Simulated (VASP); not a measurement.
# AgO (F-43m) in VASP: a series of runs

One crystal, AgO, is run at these levels: RPBE, HSE06+D4, BLYP+D3(BJ), PBEsol; tasks: single point, relaxation of the atoms.

Program: VASP 6.6.1. These are calculated values, not measurements. Logs are shortened: lines on timing, memory, paths and dates and some standing lists are left out, and cuts for length are marked.

### 1 The crystal as given

Symmetry: F-43m, No. 216, cubic system. The conventional cell has a = 4.816 Å, b = 4.816 Å, c = 4.816 Å, α = 90.00°, β = 90.00°, γ = 90.00°. Ag (site symmetry -43m) is surrounded by 4 O at 2.09 Å. O (site symmetry -43m) has 4 Ag at 2.09 Å as nearest neighbours.

### 2 Single point, RPBE

run.py

```python
from ase import Atoms
from ase.calculators.vasp import Vasp
from ase.dft.bandgap import bandgap

atoms = Atoms(
    ['Ag', 'O'],
    cell=[[0.0, 2.408, 2.408], [2.408, 0.0, 2.408], [2.408, 2.408, 0.0]],
    scaled_positions=[[0.0, 0.0, 0.0], [0.75, 0.75, 0.75]],
    pbc=True,
)
calc = Vasp(
    directory='calc',
    xc='rpbe',
    pp='PBE',
    setups='minimal',
    prec='Accurate',
    encut=500,
    ediff=1e-07,
    ismear=0,
    sigma=0.05,
    lreal=False,
    lasph=True,
    nelm=80,
    algo='Normal',
    isif=2,
    lwave=False,
    lcharg=False,
    kpts=[10, 10, 10],
    gamma=True,
)
atoms.calc = calc

print('energy (eV):', atoms.get_potential_energy())
print('free energy (eV):', atoms.get_potential_energy(force_consistent=True))
print('forces (eV/A):')
print(atoms.get_forces())
print('stress (eV/A^3, Voigt):', atoms.get_stress())
print('Fermi level (eV):', calc.get_fermi_level())
gap, top, bottom = bandgap(calc)
print('band gap (eV):', gap, 'from (spin, k, band)', top, 'to', bottom)
```

Potentials or basis: VASP PAW PBE potentials, release 64 (Ag, O).

Started as:

```sh
$ python run.py
```

The program printed:

```text
energy (eV): -6.15334246
free energy (eV): -6.1550329
forces (eV/A):
[[ 0.  0.  0.]
 [-0. -0. -0.]]
stress (eV/A^3, Voigt): [-0.13956902 -0.13956902 -0.13956902 -0.         -0.         -0.        ]
Fermi level (eV): 5.13307489
band gap (eV): 0.0 from (spin, k, band) (None, None, None) to (None, None, None)
```

OUTCAR:

```text
ENCUT = 500.000000
   EDIFF = 1.00e-07
   GGA = RP
   PREC = Accurate
   ISIF = 2
   ISMEAR = 0
   NELM = 80
   LASPH = .TRUE.
   LREAL = .FALSE.

 ion  position               nearest neighbor table
   1  0.000  0.000  0.000-   2 2.09   2 2.09   2 2.09   2 2.09
   2  0.750  0.750  0.750-   1 2.09   1 2.09   1 2.09   1 2.09

  LATTYP: Found a face centered cubic cell.
 ALAT       =     4.8160000000

  Lattice vectors:

 A1 = (   0.0000000000,   2.4080000000,   2.4080000000)
 A2 = (   2.4080000000,   0.0000000000,   2.4080000000)
 A3 = (   2.4080000000,   2.4080000000,   0.0000000000)

Analysis of symmetry for initial positions (statically):
=====================================================================
 Subroutine PRICEL returns:
 Original cell was already a primitive cell.

 Routine SETGRP: Setting up the symmetry group for a
 face centered cubic supercell.

 Subroutine GETGRP returns: Found 24 space group operations
 (whereof 24 operations were pure point group operations)
 out of a pool of 48 trial point group operations.

The static configuration has the point symmetry T_d .

Analysis of symmetry for dynamics (positions and initial velocities):
=====================================================================
 Subroutine PRICEL returns:
 Original cell was already a primitive cell.

 Routine SETGRP: Setting up the symmetry group for a
 face centered cubic supercell.

 Subroutine GETGRP returns: Found 24 space group operations
 (whereof 24 operations were pure point group operations)
 out of a pool of 48 trial point group operations.

The dynamic configuration has the point symmetry T_d .

 Subroutine INISYM returns: Found 24 space group operations
 (whereof 24 operations are pure point group operations),
 and found     1 'primitive' translations

[... 154 lines left out ...]

 number of electron      16.9999997 magnetization

 Free energy of the ion-electron system (eV)
  ---------------------------------------------------
  ext. energy  EPLUGINS =         0.00000000
  ---------------------------------------------------
  free energy    TOTEN  =        -6.15503290 eV

  energy without entropy =       -6.15165201  energy(sigma->0) =       -6.15334246

 E-fermi :   5.1331     XC(G=0): -10.7612

 val. band max:        5.1199043492   @ k =   0.3000   0.2000   0.1000
 cond. band min:       5.1440306134   @ k =  -0.2000   0.3000   0.1000
 fundamental gap:      0.0241262642
 Fermi energy:         5.1330748852

 k-point     1 :       0.0000    0.0000    0.0000
  band No.  band energies     occupation
      1     -13.3905      2.00000
      2      -0.9015      2.00000
      3      -0.9015      2.00000
      4      -0.9015      2.00000
      5       1.8495      2.00000
      6       1.8495      2.00000
      7       5.5522      0.00000
      8       6.0441      0.00000
      9       6.0441      0.00000
     10       6.0441      0.00000
     11      19.4757      0.00000
     12      19.4757      0.00000
[... 571 lines left out ...]
 k-point    40 :      -0.2000    0.3000    0.1000
  band No.  band energies     occupation
      1     -13.0342      2.00000
      2      -0.6216      2.00000
      3      -0.3853      2.00000
      4      -0.0643      2.00000
      5       1.7381      2.00000
      6       2.0593      2.00000
      7       3.3575      2.00000
      8       3.9718      2.00000
      9       5.1440      0.75666
     10      10.5612      0.00000
     11      15.2749      0.00000
     12      15.4191      0.00000

 [... further k-points ...]
[... 5 lines left out ...]
  --------------------------------------------------------------------------------------
  -------------------------------------------------------------------------------------
  Total        3.8975192      3.8975192      3.8975192      0.0000000      0.0000000      0.0000000
  in kB      223.6142144    223.6142144    223.6142144      0.0000000      0.0000000      0.0000000
  external PRESSURE =     223.6142144 kB  Pullay stress =       0.0000000 kB

 VOLUME and BASIS-vectors are now :
 -----------------------------------------------------------------------------
  energy-cutoff  :      500.00
  volume of cell :       27.93
      direct lattice vectors                 reciprocal lattice vectors
     0.000000000  2.408000000  2.408000000    -0.207641196  0.207641196  0.207641196
     2.408000000  0.000000000  2.408000000     0.207641196 -0.207641196  0.207641196
     2.408000000  2.408000000  0.000000000     0.207641196  0.207641196 -0.207641196

 POSITION                                       TOTAL-FORCE (eV/Angst)
 -----------------------------------------------------------------------------------
      0.00000      0.00000      0.00000         0.000000      0.000000      0.000000
      3.61200      3.61200      3.61200        -0.000000     -0.000000     -0.000000
 -----------------------------------------------------------------------------------
    total drift:                               -0.000000     -0.000000     -0.000000

  FREE ENERGIE OF THE ION-ELECTRON SYSTEM (eV)
  ---------------------------------------------------
  free  energy   TOTEN  =        -6.1550329034 eV

  energy  without entropy=       -6.1516520086  energy(sigma->0) =       -6.15334246
```

INCAR:

```text
ENCUT = 500.000000
SIGMA = 0.050000
EDIFF = 1.00e-07
ALGO = Normal
GGA = RP
PREC = Accurate
ISIF = 2
ISMEAR = 0
NELM = 80
LASPH = .TRUE.
LCHARG = .FALSE.
LWAVE = .FALSE.
LREAL = .FALSE.
```

Run time: 20 s. Hardware: 1 thread of Intel Xeon Platinum 8488C (Sapphire Rapids), shared host; peak memory 0.16 GiB.

Results:

```yaml
Free_energy: -6.1550 eV
Pressure: 22.4 GPa
Band_gap_on_the_k_mesh: none (metal or under the smearing width)
```

Caveat: so large a pressure means that the cell lies far from this level's equilibrium, or that cutoff or potentials fall short; the potentials were made for another functional, which shifts forces and pressure; an odd number of electrons without spin polarisation forces a metal; a magnetic or distorted state may lie lower.

### 3 Single point, HSE06+D4 (volume scaled by 1.08)

run.py

```python
from ase.calculators.vasp import Vasp
from ase.dft.bandgap import bandgap
from ase.io import read

atoms = read('AgO.cif')
calc = Vasp(
    directory='calc',
    xc='hse06',
    pp='PBE',
    setups='recommended',
    pp_version='54',
    prec='Accurate',
    encut=520,
    ediff=1e-06,
    ismear=0,
    sigma=0.01,
    lreal=False,
    lasph=True,
    nelm=100,
    algo='Normal',
    isif=2,
    lwave=False,
    lcharg=False,
    precfock='Fast',
    ivdw=13,
    kpts=[5, 5, 5],
    gamma=True,
)
atoms.calc = calc

print('energy (eV):', atoms.get_potential_energy())
print('free energy (eV):', atoms.get_potential_energy(force_consistent=True))
print('forces (eV/A):')
print(atoms.get_forces())
print('stress (eV/A^3, Voigt):', atoms.get_stress())
print('Fermi level (eV):', calc.get_fermi_level())
gap, top, bottom = bandgap(calc)
print('band gap (eV):', gap, 'from (spin, k, band)', top, 'to', bottom)
```

AgO.cif

```cif
data_AgO
_cell_length_a 3.49391819
_cell_length_b 3.49391819
_cell_length_c 3.49391819
_cell_angle_alpha 60.00000000
_cell_angle_beta 60.00000000
_cell_angle_gamma 60.00000000
_space_group_name_H-M_alt 'P1'
_space_group_name_Hall 'P 1'
_space_group_IT_number 1
loop_
_space_group_symop_operation_xyz
'x,y,z'
loop_
_atom_site_label
_atom_site_type_symbol
_atom_site_symmetry_multiplicity
_atom_site_Wyckoff_symbol
_atom_site_fract_x
_atom_site_fract_y
_atom_site_fract_z
_atom_site_occupancy
Ag1 Ag 1 a 0.0000000000 0.0000000000 0.0000000000 1
O1 O 1 a 0.7500000000 0.7500000000 0.7500000000 1
```

Potentials or basis: VASP PAW PBE potentials, release 54 (Ag, O).

Started as:

```sh
$ python run.py
```

Run time: 4.5 min. Hardware: 1 thread of Intel Xeon Platinum 8488C (Sapphire Rapids), shared host; peak memory 0.26 GiB.

Results (log left out):

```yaml
Free_energy: -9.3000 eV
Pressure: 0.2 GPa
Band_gap_on_the_k_mesh: none (metal or under the smearing width)
Dispersion_energy_per_atom: -0.272 eV
```

Levels at points of the mesh, in eV from the Fermi level:
```tsv
k point	band 5	band 6	band 7	band 8	band 9	band 10	band 11	band 12
(0.00, 0.00, 0.00)	-3.67	-3.67	1.20	1.20	1.20	1.68	15.55	15.55
```

Caveat: the k mesh is coarse (spacing up to 0.44 Å⁻¹), so the values aren't converged, least of all with exact exchange; the PAW data sets were made with another functional, which shifts forces and pressure a little; an odd number of electrons without spin polarisation forces a metal; a magnetic or distorted state may lie lower; pairwise dispersion overbinds metals, which lowers pressure and volume.

### 4 Relaxation of the atoms, BLYP+D3(BJ) (atoms moved at random, drawn with an rms of 0.1 Å)

run.py

```python
from ase.calculators.vasp import Vasp
from ase.io import read
from ase.optimize import BFGS

atoms = read('AgO.cif')
calc = Vasp(
    directory='calc',
    xc='blyp',
    pp='PBE',
    setups='materialsproject',
    prec='Accurate',
    encut=520,
    ediff=1e-07,
    ismear=0,
    sigma=0.1,
    lreal=False,
    lasph=True,
    nelm=60,
    algo='Normal',
    isif=2,
    lwave=True,
    lcharg=False,
    ivdw=12,
    vdw_s6=1.0,
    vdw_s8=2.6996,
    vdw_a1=0.4298,
    vdw_a2=4.2359,
    kpts=[10, 10, 10],
    gamma=True,
)
atoms.calc = calc
opt = BFGS(atoms, trajectory='relax.traj')
converged = opt.run(fmax=0.01, steps=40)
print('converged:', converged)

print('energy (eV):', atoms.get_potential_energy())
print('free energy (eV):', atoms.get_potential_energy(force_consistent=True))
print('forces (eV/A):')
print(atoms.get_forces())
print('stress (eV/A^3, Voigt):', atoms.get_stress())
print('Fermi level (eV):', calc.get_fermi_level())
print('cell (A, degrees):', atoms.cell.cellpar())
print('volume (A^3):', atoms.get_volume())
print('scaled positions:')
print(atoms.get_scaled_positions())
```

AgO.cif: that of step 3 with these lines changed.

```diff
@@ -1,5 +1,5 @@
 data_AgO
-_cell_length_a 3.49391819
-_cell_length_b 3.49391819
-_cell_length_c 3.49391819
+_cell_length_a 3.40542626
+_cell_length_b 3.40542626
+_cell_length_c 3.40542626
 _cell_angle_alpha 60.00000000
@@ -22,3 +22,3 @@
 _atom_site_occupancy
-Ag1 Ag 1 a 0.0000000000 0.0000000000 0.0000000000 1
-O1 O 1 a 0.7500000000 0.7500000000 0.7500000000 1
+Ag1 Ag 1 a -0.0048060000 -0.0070190000 0.0141370000 1
+O1 O 1 a 0.7180090000 0.7358630000 0.7660910000 1
```

Potentials or basis: VASP PAW PBE potentials, release 64 (Ag, O).

Started as:

```sh
$ python run.py
```

It took 14 min on 1 thread of Intel Xeon Platinum 8559C (Emerald Rapids), shared host; peak memory 0.31 GiB.

Results (log left out):

```
Free energy                : -7.5968 eV
Energy gained by relaxing  : 11.3 meV/atom
Ionic steps                : 9
Pressure after relaxing    : 16.9 GPa
Band gap on the k mesh     : none (metal or under the smearing width)
Dispersion energy per atom : -0.620 eV
```

The path:
```tsv
step	energy change (eV)	largest force (eV/Å)	pressure (GPa)
1	0.0000	0.5550	17.47
2	-0.0076	0.4125	17.30
3	-0.0187	0.1649	17.00
4	-0.0203	0.1380	16.95
5	-0.0213	0.1137	16.91
6	-0.0218	0.0883	16.90
7	-0.0222	0.0571	16.88
8	-0.0226	0.0145	16.87
9	-0.0226	0.0015	16.88
```

Final structure:
```yaml
crystal:
  lattice:
    - [3.40543, 0.00000, 0.00000]
    - [1.70271, 2.94919, 0.00000]
    - [1.70271, 0.98306, 2.78052]
  atoms:
    - { symbol: Ag, position: [0.98160, 0.98946, 0.01506] }
    - { symbol: O, position: [0.73160, 0.73939, 0.76517] }
```

Levels at points of the mesh, in eV from the Fermi level:
| k point | band 6 | band 7 | band 8 | band 9 | band 10 | band 11 | band 12 |
| --- | --- | --- | --- | --- | --- | --- | --- |
| (0.00, 0.00, 0.00) | -3.28 | 0.44 | 0.90 | 0.90 | 0.90 | 14.25 | 14.25 |
| (0.50, 0.00, 0.00) | -3.07 | -2.83 | -0.05 | -0.05 | 5.67 | 7.17 | 14.18 |
| (0.00, 0.50, 0.00) | -3.07 | -2.83 | -0.05 | -0.05 | 5.67 | 7.17 | 14.18 |
| (0.00, 0.00, 0.50) | -3.07 | -2.83 | -0.05 | -0.05 | 5.67 | 7.17 | 14.18 |
| (0.50, 0.50, 0.50) | -3.07 | -2.83 | -0.05 | -0.05 | 5.67 | 7.17 | 14.18 |
| (0.50, 0.50, 0.00) | -2.91 | -1.87 | -1.44 | -1.44 | 6.33 | 9.18 | 11.95 |
| (0.00, 0.50, 0.50) | -2.91 | -1.87 | -1.44 | -1.44 | 6.33 | 9.18 | 11.95 |
| (0.50, 0.00, 0.50) | -2.91 | -1.87 | -1.44 | -1.43 | 6.33 | 9.18 | 11.95 |

Caveat: the PAW data sets were made with another functional, which shifts forces and pressure a little; an odd number of electrons without spin polarisation forces a metal; a magnetic or distorted state may lie lower; pairwise dispersion overbinds metals, which lowers pressure and volume.

### 5 Single point, PBEsol

INCAR

```
PREC = Accurate
ENCUT = 550
EDIFF = 1E-6
ISMEAR = 0
SIGMA = 0.02
LREAL = F
LASPH = T
NELM = 80
ALGO = Normal
ISIF = 2
LWAVE = F
LCHARG = T
GGA = PS
LELF = T
LVHAR = T
NBANDS = 16
```

KPOINTS

```
Automatic mesh
0
Gamma
  10 10 10
```

POSCAR

```
AgO
3.4054
    0.000000000000      0.707112233511      0.707112233511
    0.707112233511      0.000000000000      0.707112233511
    0.707112233511      0.707112233511      0.000000000000
Ag O
1 1
Direct
    0.0000000000      0.0000000000      0.0000000000
    0.7500000000      0.7500000000      0.7500000000
```

Potentials or basis: VASP PAW PBE potentials, release 64 (Ag_GW, O_GW).

Started as:

```sh
$ cat potpaw_PBE.64/Ag_GW/POTCAR potpaw_PBE.64/O_GW/POTCAR > POTCAR
$ mpirun -np 1 vasp_std > vasp.out
```

It took 17 s on 1 thread of AMD EPYC 9R45 (Zen 5), shared host; peak memory 0.15 GiB.

Results (log left out):

| Quantity | Value |
| --- | --- |
| Free energy | -8.0332 eV |
| Pressure | 10.5 GPa |
| Band gap on the k mesh | none (metal or under the smearing width) |

Levels at points of the mesh, in eV from the Fermi level:
| k point | band 6 | band 7 | band 8 | band 9 | band 10 | band 11 | band 12 | band 13 |
| --- | --- | --- | --- | --- | --- | --- | --- | --- |
| (0.00, 0.00, 0.00) | -3.26 | 0.18 | 0.92 | 0.92 | 0.92 | 10.36 | 14.03 | 14.03 |
| (0.50, 0.00, 0.00) | -3.06 | -2.84 | -0.04 | -0.04 | 5.42 | 6.93 | 10.37 | 13.94 |
| (0.50, 0.50, 0.00) | -2.88 | -1.88 | -1.44 | -1.44 | 6.01 | 9.09 | 10.39 | 11.50 |

Caveat: the PAW data sets were made with another functional, which shifts forces and pressure a little; an odd number of electrons without spin polarisation forces a metal; a magnetic or distorted state may lie lower.

### 6 Single point, PBEsol

run.py

```python
from ase.calculators.vasp import Vasp
from ase.dft.bandgap import bandgap
from ase.spacegroup import crystal

atoms = crystal(
    ['Ag', 'O'],
    basis=[[0.0, 0.0, 0.0], [0.25, 0.25, 0.25]],
    spacegroup=216,
    setting=1,
    cellpar=[4.816, 4.816, 4.816, 90.0, 90.0, 90.0],
    primitive_cell=True,
)
calc = Vasp(
    directory='calc',
    xc='pbesol',
    pp='PBE',
    setups={'base': 'minimal', 'Ag': '_GW', 'O': '_GW'},
    prec='Accurate',
    encut=550,
    ediff=1e-07,
    ismear=0,
    sigma=0.02,
    lreal=False,
    lasph=True,
    nelm=100,
    algo='Fast',
    isif=2,
    lwave=False,
    lcharg=False,
    kpts=[10, 10, 10],
    gamma=True,
)
atoms.calc = calc

print('energy (eV):', atoms.get_potential_energy())
print('free energy (eV):', atoms.get_potential_energy(force_consistent=True))
print('forces (eV/A):')
print(atoms.get_forces())
print('stress (eV/A^3, Voigt):', atoms.get_stress())
print('Fermi level (eV):', calc.get_fermi_level())
gap, top, bottom = bandgap(calc)
print('band gap (eV):', gap, 'from (spin, k, band)', top, 'to', bottom)
```

Potentials or basis: VASP PAW PBE potentials, release 64 (Ag_GW, O_GW).

Started as:

```sh
$ python run.py
```

Run time: 27 s. Hardware: 1 thread of AMD EPYC 9R45 (Zen 5), shared host; peak memory 0.15 GiB.

Results (log left out):

* Free energy: -8.0332 eV
* Pressure: 10.5 GPa
* Band gap on the k mesh: none (metal or under the smearing width)

Levels at points of the mesh, in eV from the Fermi level:
```
           k point  band 7  band 8  band 9  band 10  band 11  band 12
(0.00, 0.00, 0.00)    0.18    0.92    0.92     0.92    10.36    14.03
(0.50, 0.00, 0.00)   -2.84   -0.04   -0.04     5.42     6.93    10.40
(0.50, 0.50, 0.00)   -1.88   -1.44   -1.44     6.01     9.09    11.49
```

Caveat: the PAW data sets were made with another functional, which shifts forces and pressure a little; an odd number of electrons without spin polarisation forces a metal; a magnetic or distorted state may lie lower.

### 7 The reference run

An earlier run on the cell as given: functional PBE; potentials or basis VASP PAW PBE potentials, release 64 (Ag, O); cutoff 520 eV; k mesh 10 × 10 × 10; occupations fermi-dirac, width 0.05 eV; no spin polarisation.

* Pressure: 17.9 GPa
* Band gap on the k mesh: none (metal or under the smearing width)

### 8 The runs side by side

```csv
task,level,potentials or basis,cell,k mesh,cutoff (eV),smearing,grid for exact exchange (PRECFOCK),screening parameter,optimiser,mesh quality,gap on the mesh (eV),pressure (GPa)
single point,RPBE,"VASP PAW PBE potentials, release 64 (Ag, O)",as given,10 × 10 × 10,500,gaussian 0.05 eV,-,-,-,not flagged,none,22.4
single point,HSE06+D4,"VASP PAW PBE potentials, release 54 (Ag, O)",volume scaled by 1.08,5 × 5 × 5,520,gaussian 0.01 eV,Fast,0.200000 1/A,-,coarse,none,0.2
relaxation of the atoms,BLYP+D3(BJ),"VASP PAW PBE potentials, release 64 (Ag, O)","atoms relaxed from: atoms moved at random, drawn with an rms of 0.1 Å",10 × 10 × 10,520,gaussian 0.1 eV,-,-,BFGS,not flagged,none,16.9
single point,PBEsol,"VASP PAW PBE potentials, release 64 (Ag_GW, O_GW)",as given,10 × 10 × 10,550,gaussian 0.02 eV,-,-,-,not flagged,none,10.5
single point,PBE,"VASP PAW PBE potentials, release 64 (Ag, O)",as given,10 × 10 × 10,520,fermi-dirac 0.05 eV,-,-,-,not flagged,none,17.9
```

Alike in all rows: no spin polarisation.

Caveats: some runs use coarse meshes; an odd number of electrons without spin polarisation forces a metal; a magnetic or distorted state may lie lower; the PAW data sets were made with another functional, which shifts forces and pressure a little (some runs); so large a pressure means that the cell lies far from this level's equilibrium, or that cutoff or potentials fall short (some runs); pairwise dispersion overbinds metals, which lowers pressure and volume (some runs); the potentials were made for another functional, which shifts forces and pressure (some runs).

Total energies depend on the potentials used, so only differences within one code and one set of settings carry meaning.
